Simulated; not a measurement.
Be on a Zn site in ZnO

Computed with a plane-wave PAW code (scalar-relativistic, PAW set soft_2): PBEsol, no spin polarisation, 420 eV cutoff, k-mesh 2×2×2 shifted by half a step.

The relaxed host crystal (Kohn–Sham gap 0.70 eV):

```
CELL_PARAMETERS angstrom
3.23052 0.00000 0.00000
-1.61526 2.79771 0.00000
0.00000 0.00000 5.21394
ATOMIC_POSITIONS crystal
Zn 0.66667 0.33333 0.50064
Zn 0.33333 0.66667 0.00064
O 0.66667 0.33333 0.87967
O 0.33333 0.66667 0.37967
```

Supercell of 36 atoms, rows of the matrix [[1,2,1],[-2,-1,1],[1,-1,1]] times the cell vectors; Be on a Zn site at (0.667, 0.333, 0.501) in fractions of the cell above. Atoms are relaxed at the host's cell.

Distances from the Be atom (Å), by shell of the perfect crystal:

```
shell      perfect crystal    relaxed, charge 0
  4 O                 1.97  1.72 (1.71 to 1.72)
12 Zn  3.22 (3.21 to 3.23)  3.16 (3.12 to 3.18)
  1 O                 3.24                 3.28
```

```json
{"charge": "0", "gap of the cell on the mesh (eV)": "2.04", "carriers": "none in the bands"}
```

On this mesh the host's own supercell has a gap of 1.98 eV.

Formation energy of the neutral defect: -2.01 eV, taking atoms from and to the elements' standard states (no corrections for gases), so it belongs to those chemical potentials alone.

A negative value doesn't mean that the atoms enter by themselves: with the elements as reservoirs, compounds of them would form first.

Relaxed cell at charge 0:

```
ZnO Be_Zn charge 0
1.0
     0.0000    5.5954    5.2139
    -4.8458   -2.7977    5.2139
     4.8458   -2.7977    5.2139
Be Zn O
1 17 18
Direct
  0.2795 0.6128 0.6128
  0.6061 0.6111 0.2831
  0.2777 0.2831 0.9394
  0.2777 0.9394 0.2831
  0.6061 0.2831 0.6111
  0.9498 0.6111 0.9394
  0.9439 0.2772 0.2772
  0.6109 0.9442 0.9442
  0.9498 0.9394 0.6111
  0.2246 0.5579 0.2317
  0.5499 0.5575 0.8833
  0.2246 0.2317 0.5579
  0.2241 0.8833 0.8833
  0.5542 0.2220 0.2220
  0.8983 0.5579 0.5579
  0.8887 0.2220 0.8876
  0.5499 0.8833 0.5575
  0.8887 0.8876 0.2220
  0.3887 0.7220 0.7220
  0.7392 0.7357 0.4071
  0.4024 0.4071 0.0726
  0.4024 0.0726 0.4071
  0.7392 0.4071 0.7357
  0.0738 0.7357 0.0726
  0.0697 0.4031 0.4031
  0.7370 0.0703 0.0703
  0.0738 0.0726 0.7357
  0.3412 0.6745 0.3828
  0.6811 0.6799 0.0144
  0.3412 0.3828 0.6745
  0.3465 0.0144 0.0144
  0.6807 0.3483 0.3483
  0.0495 0.6745 0.6745
  0.0149 0.3483 0.0140
  0.6811 0.0144 0.6799
  0.0149 0.0140 0.3483
```

Caveats: semilocal functionals make gaps too small, which shifts levels too; small supercell, so energies and levels can be off by tenths of an eV; the atoms kept the symmetry of the start, so a distorted state could lie lower.

Cost: 4 of the runs behind this (inputs of 4 to 36 atoms) took 1.8 to 39 s of wall time each, on 8 threads of Arm Neoverse V1. Among them: PBEsol cell relaxation (4 atoms), 3.8 s; PBEsol single point (36 atoms), 5.2 s; PBEsol relaxation (36 atoms), 39 s. Launch command: `dft run input.yaml --threads 8 --pin off --max-ram 16384MiB --backend cpu --events-out ev --progress --plain --runs-dir out`. Each time covers all that its run computed. The machines were shared, so the times are rough. The program was a development build.
